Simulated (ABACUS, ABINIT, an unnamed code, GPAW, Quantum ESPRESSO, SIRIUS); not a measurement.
# TiAu: programs and potentials compared

```
Au Ti
1.0
     3.25400    0.00000    0.00000
     0.00000    3.25400    0.00000
     0.00000    0.00000    3.25400
Au Ti
1 1
Direct
  0.00000 0.00000 0.00000
  0.50000 0.50000 0.50000
```

Measurements of this composition are mostly on another form, of space group No. 51.

Alike in all runs: task single point; functional PBEsol; k mesh 8 × 8 × 8; occupations fermi-dirac, width 0.05 eV; no spin polarisation; no spin-orbit coupling. Pressure is positive in compression and, in plane waves, holds the error of the finite cutoff.

```csv
program and potentials,plane-wave cutoff (eV),notes,band gap (eV),pressure (GPa)
"Quantum ESPRESSO, GBRV 1.5 PBEsol",612,11.5 valence electrons an atom on average,no gap,-5.27
"SIRIUS, PseudoDojo 0.4.1 PBEsol standard (scalar relativistic)",1152,15.5 valence electrons an atom on average,no gap,-5.12
"ABACUS, PseudoDojo NC SR 0.4.1 PBEsol standard, plane waves",1143,15.5 valence electrons an atom on average,no gap,-5.13
"ABINIT, PseudoDojo NC SR PBEsol v0.4.1 standard",1143,15.5 valence electrons an atom on average,no gap,-5.12
"unnamed code, all-electron LAPW, scalar-relativistic",-,-,no gap,-4.99
"GPAW, PAW data sets generated for this functional",600,11.5 valence electrons an atom on average; this data set often lies off other programs,no gap,-4.48
```

None finds a gap. The pressure spans -5.27 (Quantum ESPRESSO, GBRV 1.5 PBEsol) to -4.48 GPa (GPAW, PAW data sets generated for this functional), with all-electron results at -4.99.

The functional is the same throughout but for its coding, so the spread measures potentials, basis and numerics; runs on potential files found faulty are left out.

Wall-clock times with 2 atoms in the input: PBEsol single point in the unnamed code, 12 s on one thread. The hosts were shared, so the times are rough. The unnamed code was a development build. The version of Quantum ESPRESSO was 7.5.
